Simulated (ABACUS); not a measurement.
# ZnS (Wurtzite-2H) (P6_3mc) in ABACUS: notebook, part 2 of 2

ABACUS 3.10.1.

## (4) Single point, SCAN

The input, run_abacus.py:

```python
"""ABACUS run from a structure file: ASE reads it, the script writes STRU, KPT and INPUT."""
import re
import subprocess
from ase.io import read
from ase.units import Bohr

atoms = read("POSCAR")
atoms = atoms[(-atoms.numbers).argsort(kind="stable")]  # ABACUS lists atoms element by element
pseudo = {'Zn': 'Zn_ONCV_PBE-1.2.upf', 'S': 'S_ONCV_PBE-1.2.upf'}
orbital = {}
magmoms = None
kmesh = [5, 5, 3]
params = {
    'suffix': 'ZnS',
    'calculation': 'scf',
    'basis_type': 'pw',
    'pseudo_dir': './',
    'symmetry': 1,
    'dft_functional': 'scan',
    'ecutwfc': 97,
    'pseudo_rcut': 10,
    'nspin': 1,
    'nbands': 38,
    'ks_solver': 'dav',
    'smearing_method': 'fd',
    'smearing_sigma': 0.00367493,
    'scf_thr': 1e-08,
    'scf_nmax': 100,
    'mixing_type': 'broyden',
    'mixing_beta': 0.7,
    'cal_force': 1,
    'cal_stress': 1,
    'mixing_tau': 1,
    'out_chg': 1,
    'out_pot': 2,
    'out_elf': 1,
}

symbols = atoms.get_chemical_symbols()
elements = list(dict.fromkeys(symbols))
lines = ["ATOMIC_SPECIES"] + [f"{e} {atoms.get_masses()[symbols.index(e)]:.4f} {pseudo[e]}" for e in elements]
if orbital:
    lines += ["", "NUMERICAL_ORBITAL"] + [orbital[e] for e in elements]
lines += ["", "LATTICE_CONSTANT", f"{1 / Bohr:.10f}", "", "LATTICE_VECTORS"]
lines += [" ".join(f"{x:.10f}" for x in v) for v in atoms.cell]
lines += ["", "ATOMIC_POSITIONS", "Direct"]
for e in elements:
    lines += ["", e, "0.0", str(symbols.count(e))]
    for i, p in enumerate(atoms.get_scaled_positions(wrap=False)):
        if symbols[i] == e:
            mag = "" if magmoms is None else " mag " + " ".join(str(x) for x in (magmoms[i] if isinstance(magmoms[i], list) else [magmoms[i]]))
            lines.append(" ".join(f"{x:.10f}" for x in p) + " 1 1 1" + mag)
open("STRU", "w").write("\n".join(lines) + "\n")
open("KPT", "w").write("K_POINTS\n0\nGamma\n%d %d %d 0 0 0\n" % tuple(kmesh))
open("INPUT", "w").write("INPUT_PARAMETERS\n" + "".join(f"{k:<20s}{v}\n" for k, v in params.items()))

done = subprocess.run(['mpirun', '-np', '4', 'abacus'])
if done.returncode:
    raise SystemExit(done.returncode)
log = open("OUT.ZnS/running_scf.log").read()
print("final energy (eV):", re.findall(r"FINAL_ETOT_IS (\S+)", log))
```

The input, POSCAR:

```
ZnS
1.0
    3.8110000000      0.0000000000      0.0000000000
   -1.9055000000      3.3004228138      0.0000000000
    0.0000000000      0.0000000000      6.2340000000
Zn S
2 2
Direct
    0.6666666667      0.3333333333      0.5000000000
    0.3333333333      0.6666666667      0.0000000000
    0.6666666667      0.3333333333      0.8850000000
    0.3333333333      0.6666666667      0.3850000000
```

Potentials or basis: SG15 ONCV 1.2 PBE, plane waves.

On the command line:

```sh
OMP_NUM_THREADS=1 python run_abacus.py > log
```

Results (log left out):

```
Free energy            : -11453.1367 eV
Pressure               : 0.0 GPa
Largest force          : 0.351 eV/Å
Band gap on the k mesh : 2.71 eV, direct
```

Forces in eV/Å, atoms in the order of the input:
```
Zn   0.000  0.000  0.351
Zn   0.000  0.000  0.351
S    0.000  0.000 -0.351
S    0.000  0.000 -0.351
```

Stress tensor (GPa, compression positive):
```
 0.56  0.00  0.00
 0.00  0.56  0.00
 0.00  0.00 -1.14
```

Levels at points of the mesh, in eV from the valence-band top:
```
           k point  band 23  band 24  band 25  band 26  band 27  band 28  band 29  band 30
(0.00, 0.00, 0.00)    -0.87    -0.02    -0.02     0.00     2.71     3.51     6.90     6.90
```

Caveat: the potentials were made for another functional, which shifts forces and pressure.

## (5) Relaxation of cell and atoms, SCAN

The input, INPUT:

```
INPUT_PARAMETERS
suffix              ZnS
calculation         cell-relax
basis_type          pw
pseudo_dir          ./
symmetry            1
dft_functional      scan
ecutwfc             97
pseudo_rcut         10
nspin               1
nbands              32
ks_solver           dav
smearing_method     fd
smearing_sigma      0.00367493
scf_thr             1e-08
scf_nmax            100
mixing_type         broyden
mixing_beta         0.7
cal_force           1
cal_stress          1
mixing_tau          1
relax_nmax          60
force_thr_ev        0.005
relax_method        cg
out_stru            1
stress_thr          0.5
kpar                4
```

The input, STRU:

```
ATOMIC_SPECIES
Zn 65.3800 Zn_ONCV_PBE-1.2.upf
S 32.0600 S_ONCV_PBE-1.2.upf

LATTICE_CONSTANT
7.2017462609

LATTICE_VECTORS
1.0000000000 0.0000000000 0.0000000000
-0.5000000000 0.8660254038 0.0000000000
0.0000000000 0.0000000000 1.6357911309

ATOMIC_POSITIONS
Cartesian

Zn
0.0
2
0.5000000000 0.2886751346 0.8178955655 1 1 1
-0.0000000001 0.5773502692 0.0000000000 1 1 1

S
0.0
2
0.5000000000 0.2886751346 1.4476751509 1 1 1
-0.0000000001 0.5773502692 0.6297795854 1 1 1
```

The input, KPT:

```
K_POINTS
0
Gamma
5 5 3 0 0 0
```

On the command line:

```sh
OMP_NUM_THREADS=1 mpirun -np 4 abacus > log
```

It converged, with:

| Property | Result |
| --- | --- |
| Free energy | -11453.1603 eV |
| Relaxed volume | 19.59 Å³/atom |
| Relaxed cell | a = 3.800 Å, b = 3.800 Å, c = 6.266 Å, α = 90.00°, β = 90.00°, γ = 120.00° |
| Space group after relaxing (to 0.05 Å) | P6_3mc (No. 186) |
| Energy gained by relaxing | 5.9 meV/atom |
| Ionic steps | 10 |
| Pressure after relaxing | 0.0 GPa |
| Largest force after relaxing | 0.005 eV/Å |
| Band gap on the k mesh | 2.66 eV, direct |

Forces in eV/Å, atoms in the order of the input:
```
Zn   0.000  0.000 -0.005
Zn   0.000  0.000 -0.005
S    0.000  0.000  0.005
S    0.000  0.000  0.005
```

Step by step:
```
step  energy change (eV)  largest force (eV/Å)  pressure (GPa)  volume (Å³)
   1              0.0000                0.3523            0.02        78.41
   2             -0.0149                0.1211           -0.01        78.44
   3             -0.0147                0.0637            0.00        78.45
   4             -0.0207                0.0424           -0.03        78.45
   5             -0.0215                0.0769           -0.16        78.46
   6             -0.0233                0.0661           -0.17        78.46
   7             -0.0233                0.0089            0.20        78.15
   8             -0.0236                0.0098            0.02        78.31
   9             -0.0236                0.0088           -0.03        78.34
  10             -0.0236                0.0048           -0.01        78.35
```

Final structure:
```
Zn S
1.0
     3.79970    0.00000    0.00000
    -1.89985    3.29064    0.00000
     0.00000    0.00000    6.26611
Zn S
2 2
Cartesian
  1.8998 1.0969 3.1721
  0.0000 2.1938 0.0390
  1.8998 1.0969 5.5065
  0.0000 2.1938 2.3734
```

Levels at points of the mesh, in eV from the valence-band top:
```
           k point  band 22  band 23  band 24  band 25  band 26  band 27  band 28  band 29  band 30  band 31
(0.00, 0.00, 0.00)    -0.90    -0.90    -0.12     0.00     0.00     2.66     3.67     6.94     6.94     7.14
```

Caveat: the potentials were made for another functional, which shifts forces and pressure. SCAN opens gaps a little over a GGA but as a rule still falls short of measured ones.

## (6) Overview

| task | level | potentials or basis | cell | k mesh | cutoff (eV) | SCF threshold on the density | eigensolver | max steps of the relaxation | force threshold | optimiser | gap on the mesh (eV) | pressure (GPa) | largest force (eV/Å) |
| --- | --- | --- | --- | --- | --- | --- | --- | --- | --- | --- | --- | --- | --- |
| single point | PBE | PseudoDojo NC SR 0.5 PBE standard, DZP LCAO (the cutoffs set its grid) | as given | 7 × 7 × 5 | 1361 | 1e-07 | genelpa | - | - | - | 2.39 | - | 0.36 |
| single point | SCAN | SG15 ONCV 1.2 PBE, plane waves | as given | 5 × 5 × 3 | 1320 | 1e-08 | dav | - | - | - | 2.71 | 0.0 | 0.35 |
| relaxation of cell and atoms | SCAN | SG15 ONCV 1.2 PBE, plane waves | relaxed | 5 × 5 × 3 | 1320 | 1e-08 | dav | 60 | 0.005 eV/Å | cg | 2.66 | 0.0 | - |

Alike in all rows: no spin polarisation; smearing fermi-dirac 0.05 eV.

Caveats: the potentials were made for another functional, which shifts forces and pressure (some runs); the atomic orbitals were generated for these runs and aren't a published set (some runs); the local potential of these files has a noisy tail that shifts the pressure, which isn't listed (some runs); the basis of atomic orbitals isn't converged, which shifts pressures, moduli and gaps (some runs).

Absolute energies hang on the potentials; compare differences alone.

## (7) How close it comes

Step 2. Measured gap of ZnS: 3.911 eV (direct; 4 K; a printed reference work, monograph). This calculation gives 2.39 eV (-1.52 eV). The value is that of PBE in an atomic basis (PseudoDojo NC SR 0.5 PBE standard, DZP LCAO (the cutoffs set its grid)), whose error adds to the functional's,, without temperature or zero-point motion. Semilocal functionals fall short of measured gaps as a rule.

Step 4. A measured gap of ZnS is 3.911 eV (direct; 4 K; a printed reference work, monograph); the calculated 2.71 eV misses it by -1.20 eV. The value is that of SCAN, without temperature or zero-point motion.
